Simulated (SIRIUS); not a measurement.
# Cr (Im-3m) in SIRIUS: a series of runs, part 4 of 4

SIRIUS 7.12.0. The steps go on from the part before.

### 9 Equation of state, RPBE, collinear spin, random start, 13.87 Å³/atom (volume scaled by 1.06)

Contents of sirius.json:

```json
{
  "control": {
    "processing_unit": "cpu",
    "std_evp_solver_name": "lapack",
    "gen_evp_solver_name": "lapack",
    "verbosity": 2,
    "print_forces": false,
    "ortho_rf": true,
    "use_second_variation": false,
    "rmt_max": 3.0,
    "num_bands_to_print": 17,
    "save_wf": true
  },
  "parameters": {
    "electronic_structure_method": "full_potential_lapwlo",
    "xc_functionals": ["XC_GGA_X_RPBE", "XC_GGA_C_PBE"],
    "core_relativity": "dirac",
    "valence_relativity": "iora",
    "num_fv_states": 17,
    "smearing": "fermi_dirac",
    "smearing_width": 0.0007349864,
    "pw_cutoff": 20,
    "gk_cutoff": 3.76,
    "lmax_apw": 10,
    "lmax_rho": 8,
    "lmax_pot": 8,
    "num_mag_dims": 1,
    "auto_rmt": 0,
    "ngridk": [12, 12, 12],
    "shiftk": [0, 0, 0],
    "num_dft_iter": 80,
    "energy_tol": 1e-07,
    "density_tol": 1e-05,
    "use_symmetry": true
  },
  "settings": {"tol_ne": 1e-10},
  "iterative_solver": {"type": "exact"},
  "mixer": {"type": "anderson", "beta": 0.4, "max_history": 8},
  "unit_cell": {
    "lattice_vectors": [
      [-0.577350269192, 0.577350269192, 0.577350269192],
      [0.577350269192, -0.577350269192, 0.577350269192],
      [0.577350269192, 0.577350269192, -0.577350269192]
    ],
    "atom_types": ["Cr"],
    "atom_files": {"Cr": "Cr.json"},
    "atoms": {"Cr": [[0.0, 0.0, 0.0, 0.0, 0.0, 2.24]]},
    "lattice_vectors_scale": 4.9540485974
  }
}
```

Contents of Cr.json:

```json
{
  "name": "chromium",
  "symbol": "Cr",
  "number": 24,
  "mass": 51.9961,
  "rmin": 1e-06,
  "rmt": 2.34,
  "nrmt": 800,
  "rinf": 17.91,
  "core": "1s2s2p",
  "valence": [
    {"basis": [{"enu": 0.1, "dme": 0, "n": 0, "auto": 0}, {"enu": 0.1, "dme": 1, "n": 0, "auto": 0}]},
    {"l": 0, "n": 1, "basis": [{"enu": 0.2, "dme": 0, "n": 0, "auto": 0}]},
    {"l": 1, "n": 2, "basis": [{"enu": 0.2, "dme": 0, "n": 0, "auto": 0}]},
    {"l": 2, "n": 3, "basis": [{"enu": 0.2, "dme": 0, "n": 0, "auto": 0}]},
    {"l": 3, "n": 4, "basis": [{"enu": 0.2, "dme": 0, "n": 0, "auto": 0}]},
    {"l": 4, "n": 5, "basis": [{"enu": 0.2, "dme": 0, "n": 0, "auto": 0}]},
    {"l": 5, "n": 6, "basis": [{"enu": 0.2, "dme": 0, "n": 0, "auto": 0}]}
  ],
  "lo": [
    {"l": 0, "basis": [{"enu": 0.2, "dme": 0, "n": 0, "auto": 0}, {"enu": 0.2, "dme": 1, "n": 0, "auto": 0}]},
    {
      "l": 0,
      "basis": [{"enu": -2.3826, "dme": 0, "n": 3, "auto": 1}, {"enu": -2.3826, "dme": 1, "n": 3, "auto": 1}]
    },
    {"l": 0, "basis": [{"enu": -2.3826, "dme": 1, "n": 3, "auto": 1}, {"enu": 0.2, "dme": 0, "n": 0, "auto": 0}]},
    {"l": 0, "basis": [{"enu": 0.2, "dme": 0, "n": 0, "auto": 0}, {"enu": 3.1221, "dme": 0, "n": 0, "auto": 0}]},
    {
      "l": 0,
      "basis": [{"enu": 3.1221, "dme": 0, "n": 0, "auto": 0}, {"enu": 8.2356, "dme": 0, "n": 0, "auto": 0}]
    },
    {"l": 1, "basis": [{"enu": 0.2, "dme": 0, "n": 0, "auto": 0}, {"enu": 0.2, "dme": 1, "n": 0, "auto": 0}]},
    {
      "l": 1,
      "basis": [{"enu": -1.3496, "dme": 0, "n": 3, "auto": 1}, {"enu": -1.3496, "dme": 1, "n": 3, "auto": 1}]
    },
    {"l": 1, "basis": [{"enu": -1.3496, "dme": 1, "n": 3, "auto": 1}, {"enu": 0.2, "dme": 0, "n": 0, "auto": 0}]},
    {"l": 1, "basis": [{"enu": 0.2, "dme": 0, "n": 0, "auto": 0}, {"enu": 3.5604, "dme": 0, "n": 0, "auto": 0}]},
    {
      "l": 1,
      "basis": [{"enu": 3.5604, "dme": 0, "n": 0, "auto": 0}, {"enu": 9.441, "dme": 0, "n": 0, "auto": 0}]
    },
    {"l": 2, "basis": [{"enu": 0.2, "dme": 0, "n": 0, "auto": 0}, {"enu": 0.2, "dme": 1, "n": 0, "auto": 0}]},
    {"l": 2, "basis": [{"enu": 0.2, "dme": 1, "n": 0, "auto": 0}, {"enu": 0.2, "dme": 2, "n": 0, "auto": 0}]},
    {"l": 2, "basis": [{"enu": 0.2, "dme": 0, "n": 0, "auto": 0}, {"enu": 3.049, "dme": 0, "n": 0, "auto": 0}]},
    {
      "l": 2,
      "basis": [{"enu": 3.049, "dme": 0, "n": 0, "auto": 0}, {"enu": 7.7973, "dme": 0, "n": 0, "auto": 0}]
    },
    {"l": 3, "basis": [{"enu": 0.2, "dme": 0, "n": 0, "auto": 0}, {"enu": 0.2, "dme": 1, "n": 0, "auto": 0}]},
    {"l": 3, "basis": [{"enu": 0.2, "dme": 1, "n": 0, "auto": 0}, {"enu": 0.2, "dme": 2, "n": 0, "auto": 0}]},
    {"l": 3, "basis": [{"enu": 0.2, "dme": 0, "n": 0, "auto": 0}, {"enu": 3.3777, "dme": 0, "n": 0, "auto": 0}]},
    {
      "l": 3,
      "basis": [{"enu": 3.3777, "dme": 0, "n": 0, "auto": 0}, {"enu": 8.674, "dme": 0, "n": 0, "auto": 0}]
    },
    {"l": 4, "basis": [{"enu": 0.2, "dme": 0, "n": 0, "auto": 0}, {"enu": 0.2, "dme": 1, "n": 0, "auto": 0}]},
    {"l": 4, "basis": [{"enu": 0.2, "dme": 0, "n": 0, "auto": 0}, {"enu": 3.7065, "dme": 0, "n": 0, "auto": 0}]},
    {"l": 5, "basis": [{"enu": 0.2, "dme": 0, "n": 0, "auto": 0}, {"enu": 0.2, "dme": 1, "n": 0, "auto": 0}]},
    {"l": 5, "basis": [{"enu": 0.2, "dme": 0, "n": 0, "auto": 0}, {"enu": 4.0352, "dme": 0, "n": 0, "auto": 0}]}
  ],
  "free_atom": [... radial grid and density of the free atom, the start of the SCF ...]
}
```

Contents of sirius_start.json:

```json
{
  "control": {
    "processing_unit": "cpu",
    "std_evp_solver_name": "lapack",
    "gen_evp_solver_name": "lapack",
    "verbosity": 1,
    "print_forces": false,
    "ortho_rf": true,
    "use_second_variation": false,
    "rmt_max": 3.0,
    "num_bands_to_print": 17,
    "save_wf": false
  },
  "parameters": {
    "electronic_structure_method": "full_potential_lapwlo",
    "xc_functionals": ["XC_LDA_X", "XC_LDA_C_PW"],
    "core_relativity": "dirac",
    "valence_relativity": "iora",
    "num_fv_states": 17,
    "smearing": "fermi_dirac",
    "smearing_width": 0.0055123983,
    "pw_cutoff": 20,
    "gk_cutoff": 3.01,
    "lmax_apw": 10,
    "lmax_rho": 8,
    "lmax_pot": 8,
    "num_mag_dims": 1,
    "auto_rmt": 0,
    "ngridk": [5, 5, 5],
    "shiftk": [0, 0, 0],
    "num_dft_iter": 30,
    "energy_tol": 0.01,
    "density_tol": 0.05,
    "use_symmetry": true
  },
  "settings": {"tol_ne": 1e-10},
  "iterative_solver": {"type": "exact"},
  "mixer": {"type": "anderson", "beta": 0.4, "max_history": 8},
  "unit_cell": {
    "lattice_vectors": [
      [-0.577350269192, 0.577350269192, 0.577350269192],
      [0.577350269192, -0.577350269192, 0.577350269192],
      [0.577350269192, 0.577350269192, -0.577350269192]
    ],
    "atom_types": ["Cr"],
    "atom_files": {"Cr": "Cr.json"},
    "atoms": {"Cr": [[0.0, 0.0, 0.0, 0.0, 0.0, 2.24]]},
    "lattice_vectors_scale": 4.9540485974
  }
}
```

Potentials or basis: all-electron FP-LAPW, apw+lo rich.

Started as:

```sh
$ OMP_NUM_THREADS=1 sirius.scf --input=sirius_start.json --output=start.json
$ OMP_NUM_THREADS=1 sirius.scf --input=sirius.json --output=output.json --task=1
```

Wall time 49 s (1 thread of Arm Neoverse V2, shared host); peak memory 0.52 GiB.

The run converged. Its results:

```
Free energy                                       : -28600.5152 eV
Band gap on the k mesh                            : none (metal or under the smearing width)
All electrons inside the program's atomic spheres : Cr 22.58 (radii Cr 2.34 bohr)
```

Caveat: the starting moments collapsed, and a magnetic state may lie lower.

### 10 Equation of state, RPBE, collinear spin, random start

Potentials or basis: all-electron FP-LAPW, apw+lo rich.

This step only gathers the single runs of the series.

Results:

- Equilibrium volume: 11.74 Å³/atom (rough: see the caveat)
- Bulk modulus: 241 GPa (rough)

Energy against volume, from the lowest point:
```
volume (Å³/atom)  energy (meV/atom)
          12.299               0.00
          12.561              19.83
          12.823              45.90
          13.084              77.26
          13.346             113.43
          13.608             153.79
          13.870             198.08
```

Caveat: the minimum lies near or beyond the end of the volumes run.
